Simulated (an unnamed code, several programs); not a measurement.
CdAs2 (I4_122) from a database of computed structures, relaxed with r2SCAN in the unnamed code (plane waves, PAW): space group I4_122 (No. 98), tetragonal; a = 8.050 Å, c = 4.709 Å in the conventional setting, 25.43 Å³ an atom. Cd is surrounded by 4 As at 2.72 Å; As is surrounded by 2 As at 2.44 Å and 2 Cd at 2.72 Å. The cell was then scaled with its shape and fractional coordinates held, which makes it stiffer than a relaxed compression. No spin polarisation and no zero-point or thermal motion.

```
V (Å³/atom)  E (meV/atom)
     23.905         19.12
     24.668          4.49
     25.430          0.00
     26.956         15.41
```

(1) Pass a cubic E = c₀ + c₁u + c₂u² + c₃u³, with u = V − 25.240 Å³, through these points.

(2) Where is the minimum, and what bulk modulus follows?

(3) Predict the energy and the pressure at the withheld volume, 26.193 Å³.

## Answers

(1) c₀ = 0.25, c₁ = -2.792, c₂ = 7.741, c₃ = -0.5639 (meV and Å³).

(2) dE/du = 0 at u = +0.184, so V₀ = 25.42 Å³. B = V₀ d²E/dV² = 25.42 × (2c₂ + 6c₃u) = 25.42 × 14.860 = 378 meV/Å³, and 1 meV/Å³ is 0.16022 GPa: 61 GPa. A third-order Birch-Murnaghan fit to all five points gives 25.43 Å³ and 60 GPa.

(3) With u = +0.953: E ≈ 4.13 meV and P = −dE/dV ≈ -1.67 GPa. The run gives 4.09 meV and, from its stress, -1.66 GPa.

Time and hardware: 5 of the runs behind this (r2SCAN single point; inputs of 6 atoms) needed 28 to 31 s of wall time each (median 29 s), on 2 threads of Arm Neoverse V1. Launch command: `dft run input.yaml --threads 2 --pin off --max-ram 3686MiB --backend cpu --events-out ev --progress --plain --runs-dir out`. The hosts were shared, and the unnamed code was a development build.
